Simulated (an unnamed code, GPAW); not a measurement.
This is a calculation of SiC (Moissanite 3C) for GPAW 26.7.0 (ASE script). 

File run.py:

```python
from ase.dft.bandgap import bandgap
from ase.io import read, write
from ase.units import GPa
from gpaw import GPAW, PW

atoms = read('SiC.xyz')

calc = GPAW(mode=PW(800),
            xc='PBE',
            kpts={'size': (10, 10, 10), 'gamma': True},
            occupations={'name': 'methfessel-paxton', 'order': 0, 'width': 0.028000000000000004},
            nbands=11,
            convergence={'density': 1e-05, 'energy': 1e-05},
            maxiter=150,
            txt='gpaw.txt')
atoms.calc = calc
energy = atoms.get_potential_energy()
forces = atoms.get_forces()
stress = atoms.get_stress()
calc.write('gs.gpw')
write('result.traj', atoms)
print(f'Energy: {energy:.6f} eV')
print('Forces (eV/A):')
print(forces.round(4))
print('Stress (GPa):', (stress / GPa).round(3))
print('Fermi level:', round(calc.get_fermi_level(), 4), 'eV')
print(f'Gap: {bandgap(calc)[0]:.4f} eV, direct: {bandgap(calc, direct=True)[0]:.4f} eV')
```

SiC.xyz

```xyz
2
Lattice="0.0000000000 2.1790000000 2.1790000000 2.1790000000 0.0000000000 2.1790000000 2.1790000000 2.1790000000 0.0000000000" Properties=species:S:1:pos:R:3 pbc="T T T"
Si     0.0000000000      0.0000000000      0.0000000000
C      3.2685000000      3.2685000000      3.2685000000
```

Potentials or basis: GPAW PAW data sets (gpaw-data 1.2.1), pw.

Launch:

```sh
$ OMP_NUM_THREADS=1 python run.py
```

Q: Translate it to the unnamed code. Potentials or basis there: all-electron LAPW, scalar-relativistic.

A: As run (cutoffs and basis follow the program's own potentials, and thresholds, step limits or extra output files can differ):

The input input.yaml:

```yaml
crystal:
  lattice:
    - [0.0, 2.179, 2.179]
    - [2.179, 0.0, 2.179]
    - [2.179, 2.179, 0.0]
  atoms:
    - { symbol: Si, position: [0.0, 0.0, 0.0] }
    - { symbol: C, position: [0.75, 0.75, 0.75] }
kpoints:
  mp_grid: { grid: [10, 10, 10] }
scf:
  occupations: { method: gaussian, width: 0.028 }
hamiltonian:
  xc: pbe
  pseudopotentials: { kind: all_electron, lapw: { basis_error: 0.001 } }
output:
  forces: true
  stress: true
  eigenvalues: true
```

Potentials or basis: all-electron LAPW, scalar-relativistic.

The run is started by

```bash
$ dft run input.yaml --threads 1 --pin off --max-ram 3072MiB --backend cpu --events-out ev --progress --plain --runs-dir out
```

Both were run:

|  | GPAW | unnamed code |
| --- | --- | --- |
| Pressure | 4.5 GPa | 3.3 GPa |

Where the unnamed code's input types no cutoff or centring, it takes its own default and a Γ-centred mesh.

Pressure is positive in compression.

Wall time with 2 atoms in the input: PBE single point in the unnamed code, 11 s on one thread of Intel Xeon at 2.5 GHz (Skylake/Cascade Lake). The hosts were shared, so the times are rough. The unnamed code was a development build.
